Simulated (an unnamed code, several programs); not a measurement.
A 9-atom cell of K2TiF6 started from a crystallographic database, relaxed with PBE in the unnamed code (plane waves, PAW): the symmetry is P-3m1 (No. 164, trigonal); a = 5.836 Å, c = 4.777 Å in the conventional setting, 15.66 Å³ an atom. K is surrounded by 12 F at 2.90–3.09 Å; Ti is surrounded by 6 F at 1.89 Å; F is surrounded by 1 Ti at 1.89 Å and 4 K at 2.90–3.09 Å. The cell was then scaled with its shape and fractional coordinates held, which makes it stiffer than a relaxed compression. (Simulation; spin polarisation is off.)

```tsv
V (Å³/atom)	E (meV/atom)
14.718	14.30
15.187	3.41
15.657	0.00
16.596	11.43
```

(1) Pass a cubic E = c₀ + c₁u + c₂u² + c₃u³, with u = V − 15.540 Å³, through these points.

(2) Where is the minimum, and what bulk modulus follows?

(3) Predict the energy and the pressure at the withheld volume, 16.127 Å³.

## Answers

(1) c₀ = 0.20, c₁ = -3.504, c₂ = 15.191, c₃ = -1.7109 (meV and Å³).

(2) dE/du = 0 at u = +0.118, so V₀ = 15.66 Å³. B = V₀ d²E/dV² = 15.66 × (2c₂ + 6c₃u) = 15.66 × 29.175 = 457 meV/Å³, and 1 meV/Å³ is 0.16022 GPa: 73 GPa. A third-order Birch-Murnaghan fit to all five points gives 15.66 Å³ and 72 GPa.

(3) With u = +0.587: E ≈ 3.03 meV and P = −dE/dV ≈ -2.01 GPa. The run gives 3.00 meV and, from its stress, -2.00 GPa.

Time and hardware: 5 of the runs behind this (PBE single point; inputs of 9 atoms) took 2.6 to 3 s of wall time each (median 2.8 s), on 2 threads of Intel Xeon Platinum 8488C (Sapphire Rapids). Launch command: `dft run input.yaml --threads 2 --pin off --max-ram 3686MiB --backend cpu --events-out ev --progress --plain --runs-dir out`. The hosts were shared with other jobs. The unnamed code was a development build.
